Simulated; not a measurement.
## PaO: all-electron results

```yaml
crystal:
  lattice:
    - [0.00000, 2.46130, 2.46130]
    - [2.46130, 0.00000, 2.46130]
    - [2.46130, 2.46130, 0.00000]
  atoms:
    - { symbol: Pa, position: [0.50000, 0.50000, 0.50000] }
    - { symbol: O, position: [0.00000, 0.00000, 0.00000] }
```

Atom numbers follow the list: Pa1, O2.

The cell is COD entry 1537781, as deposited and not checked against the literature; nothing was relaxed.

Semilocal functionals without a Hubbard term describe localised f shells poorly; where the shell is localised, the real material differs.

Spin–orbit coupling is left out, though it moves levels of the heavy atoms by tenths of an eV or more.

All numbers are computed: DFT, PBE, all-electron LAPW, scalar-relativistic; DFT, PBE, PAW with the program's default frozen-core files, scalar-relativistic.

For LAPW: a Γ-centred 11×11×11 k mesh, Fermi–Dirac smearing of 0.01 eV, basis error target 0.25 meV/atom, no spin polarisation. PAW takes a cutoff of 420 eV at this cell. The runs share mesh, smearing and spin set-up. Values come from LAPW unless marked.

* Bader charges (from the PAW run): Pa1 +1.40, O2 -1.40 e
* Band gap: none: with an odd electron count and no spin polarisation the bands can't all be full, a metal in this set-up (spin order or a larger cell could open a gap)
* Volume per atom: 14.91 Å³

**Question.** Density of states at the Fermi level (0.2 eV bin): what does the calculation give?

**Answer.** 5.07 states/eV per cell.

**Question.** Predict this quantity. Pressure at this cell.

**Answer.** 1.35 GPa.

**Question.** Predict this quantity. Löwdin charges (with 0.03 e of the cell spilling out of the atomic basis, so their sizes and signs hang on that basis).

**Answer.** Pa1 0.30, O2 -0.27 e.

Timing: of two timed runs behind this (inputs of 2 atoms), the shorter took 20 s of wall time and the longer 70 s, on one thread (processor not recorded). The program was a development build.
